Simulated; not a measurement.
Computed with DFT PBE, scalar-relativistic, plane waves, PAW.

Levels along Γ–X–M–Γ–Z | Z0–M | X–P–N–Γ, in eV from the Fermi level, sorted by energy at each point. Points in fractions of the primitive reciprocal vectors: Γ (0.000 0.000 0.000), X (0.000 0.000 0.500), M (-0.500 0.500 0.500), Z (0.415 0.415 -0.415), Z0 (-0.415 0.585 0.415), P (0.250 0.250 0.250), N (0.000 0.500 0.000).
| point | k (1/Å, with 2π) | band 40 | band 41 | band 42 | band 43 | band 44 | band 45 | band 46 |
| --- | --- | --- | --- | --- | --- | --- | --- | --- |
| Γ | 0.000 | -0.56 | -0.56 | -0.27 | -0.16 | -0.16 | 0.48 | 1.01 |
| - | 0.104 | -0.61 | -0.61 | -0.25 | -0.20 | -0.17 | 0.47 | 1.01 |
| - | 0.207 | -0.72 | -0.66 | -0.30 | -0.22 | -0.20 | 0.44 | 1.03 |
| - | 0.311 | -0.66 | -0.59 | -0.47 | -0.23 | -0.20 | 0.37 | 1.06 |
| - | 0.414 | -0.67 | -0.51 | -0.47 | -0.23 | -0.20 | 0.29 | 1.09 |
| - | 0.518 | -0.65 | -0.43 | -0.41 | -0.18 | -0.16 | 0.20 | 1.11 |
| - | 0.622 | -0.63 | -0.39 | -0.39 | -0.12 | -0.10 | 0.11 | 1.12 |
| X | 0.725 | -0.62 | -0.39 | -0.37 | -0.09 | -0.07 | 0.07 | 1.12 |
| - | 0.829 | -0.64 | -0.58 | -0.39 | -0.12 | 0.01 | 0.21 | 1.17 |
| - | 0.932 | -0.88 | -0.69 | -0.36 | -0.20 | 0.08 | 0.41 | 1.30 |
| - | 1.036 | -0.80 | -0.79 | -0.29 | -0.29 | 0.08 | 0.61 | 1.47 |
| - | 1.139 | -0.98 | -0.67 | -0.36 | -0.34 | 0.17 | 0.79 | 1.51 |
| - | 1.243 | -1.21 | -0.55 | -0.49 | -0.40 | 0.42 | 0.96 | 1.41 |
| - | 1.347 | -1.29 | -0.56 | -0.47 | -0.43 | 0.73 | 1.09 | 1.36 |
| M | 1.450 | -1.27 | -0.56 | -0.44 | -0.44 | 0.99 | 1.15 | 1.15 |
| - | 1.597 | -1.27 | -0.55 | -0.49 | -0.43 | 0.63 | 1.00 | 1.37 |
| - | 1.743 | -0.95 | -0.62 | -0.47 | -0.43 | 0.28 | 0.62 | 1.42 |
| - | 1.890 | -0.77 | -0.73 | -0.44 | -0.28 | 0.01 | 0.25 | 1.44 |
| - | 2.036 | -0.73 | -0.69 | -0.35 | -0.24 | -0.22 | 0.15 | 1.23 |
| - | 2.183 | -0.82 | -0.47 | -0.44 | -0.30 | -0.24 | 0.32 | 1.09 |
| - | 2.329 | -0.74 | -0.55 | -0.26 | -0.24 | -0.18 | 0.44 | 1.02 |
| Γ | 2.475 | -0.56 | -0.56 | -0.27 | -0.16 | -0.16 | 0.48 | 1.01 |
| - | 2.625 | -0.90 | -0.90 | -0.06 | -0.04 | 0.10 | 0.10 | 1.04 |
| - | 2.775 | -1.09 | -1.05 | -0.79 | 0.36 | 0.36 | 0.39 | 1.01 |
| - | 2.925 | -1.08 | -0.96 | -0.96 | 0.51 | 0.51 | 0.76 | 0.89 |
| - | 3.074 | -1.04 | -0.76 | -0.76 | 0.56 | 0.59 | 0.59 | 0.91 |
| - | 3.224 | -1.03 | -0.65 | -0.65 | 0.13 | 0.78 | 0.78 | 0.86 |
| - | 3.373 | -1.09 | -0.67 | -0.67 | -0.40 | 0.84 | 1.22 | 1.22 |
| Z | 3.523 | -1.24 | -0.64 | -0.61 | -0.61 | 0.88 | 1.43 | 1.43 |
| Z0 | 3.523 | -1.24 | -0.64 | -0.61 | -0.61 | 0.88 | 1.43 | 1.43 |
| - | 3.554 | -1.28 | -0.64 | -0.58 | -0.58 | 0.90 | 1.38 | 1.38 |
| - | 3.584 | -1.28 | -0.63 | -0.54 | -0.54 | 0.92 | 1.32 | 1.32 |
| - | 3.615 | -1.28 | -0.61 | -0.51 | -0.51 | 0.94 | 1.27 | 1.27 |
| - | 3.646 | -1.27 | -0.59 | -0.48 | -0.48 | 0.96 | 1.22 | 1.22 |
| - | 3.676 | -1.27 | -0.58 | -0.46 | -0.46 | 0.97 | 1.18 | 1.18 |
| - | 3.707 | -1.27 | -0.57 | -0.44 | -0.44 | 0.99 | 1.16 | 1.16 |
| M | 3.738 | -1.27 | -0.56 | -0.44 | -0.44 | 0.99 | 1.15 | 1.15 |
| X | 3.738 | -0.62 | -0.39 | -0.37 | -0.09 | -0.07 | 0.07 | 1.12 |
| - | 3.828 | -0.64 | -0.39 | -0.39 | -0.34 | 0.08 | 0.11 | 1.13 |
| - | 3.918 | -0.71 | -0.60 | -0.43 | -0.36 | 0.07 | 0.22 | 1.13 |
| - | 4.008 | -0.94 | -0.59 | -0.46 | -0.31 | 0.02 | 0.28 | 1.08 |
| - | 4.098 | -1.02 | -0.53 | -0.45 | -0.24 | -0.08 | 0.33 | 0.91 |
| - | 4.188 | -0.95 | -0.50 | -0.40 | -0.22 | -0.15 | 0.45 | 0.64 |
| - | 4.279 | -0.77 | -0.56 | -0.40 | -0.30 | -0.11 | 0.47 | 0.64 |
| P | 4.369 | -0.69 | -0.59 | -0.59 | -0.18 | -0.18 | 0.50 | 0.50 |
| - | 4.442 | -0.72 | -0.60 | -0.60 | -0.12 | -0.12 | 0.51 | 0.51 |
| - | 4.515 | -0.82 | -0.58 | -0.58 | -0.01 | -0.01 | 0.54 | 0.54 |
| - | 4.588 | -0.92 | -0.54 | -0.54 | 0.08 | 0.08 | 0.57 | 0.57 |
| - | 4.662 | -0.97 | -0.53 | -0.53 | 0.15 | 0.15 | 0.60 | 0.60 |
| - | 4.735 | -0.97 | -0.57 | -0.57 | 0.18 | 0.18 | 0.62 | 0.62 |
| - | 4.808 | -0.92 | -0.64 | -0.64 | 0.19 | 0.19 | 0.65 | 0.65 |
| N | 4.881 | -0.87 | -0.70 | -0.70 | 0.20 | 0.20 | 0.66 | 0.66 |
| - | 4.997 | -0.81 | -0.69 | -0.48 | -0.05 | 0.35 | 0.55 | 0.78 |
| - | 5.114 | -0.89 | -0.71 | -0.38 | -0.15 | 0.38 | 0.58 | 0.60 |
| - | 5.230 | -0.92 | -0.85 | -0.60 | 0.03 | 0.31 | 0.40 | 0.75 |
| - | 5.346 | -0.95 | -0.80 | -0.76 | 0.11 | 0.17 | 0.27 | 0.98 |
| - | 5.462 | -0.91 | -0.90 | -0.32 | -0.01 | 0.08 | 0.19 | 1.17 |
| - | 5.578 | -0.75 | -0.72 | -0.18 | -0.07 | -0.04 | 0.26 | 1.08 |
| Γ | 5.694 | -0.56 | -0.56 | -0.27 | -0.16 | -0.16 | 0.48 | 1.01 |

The cell has space group I4/mcm, 6 atoms and 86 electrons in the valence of the PAW potentials, and holds 2 elements, among them Co; it is relaxed at this level.

Cutoff 420 eV, k mesh 10×10×10. No spin polarisation.

Q: Which material gives these bands?

A: Ta₂Co, conventional cell a = 6.128 Å, b = 6.128 Å, c = 4.978 Å, α = 90.00°, β = 90.00°, γ = 90.00°. Other compounds weren't ruled out.

Spin-orbit coupling is left out, which matters for the bands of heavy elements. Spin polarisation was left out, and a magnetic state may lie lower.

It was relaxed from a cell as deposited in COD.

Wall time of the runs with 6 atoms in the input, where recorded: PBE cell relaxation, 2.5 min; PBE single point, 2.5 min. They ran on one thread of Arm Neoverse V1. Launch command: `dft run input.yaml --threads 1 --pin off --max-ram 2560MiB --backend cpu --events-out ev --progress --plain --runs-dir out`. This isn't a like-for-like benchmark. The hosts were shared, and the program was a development build.
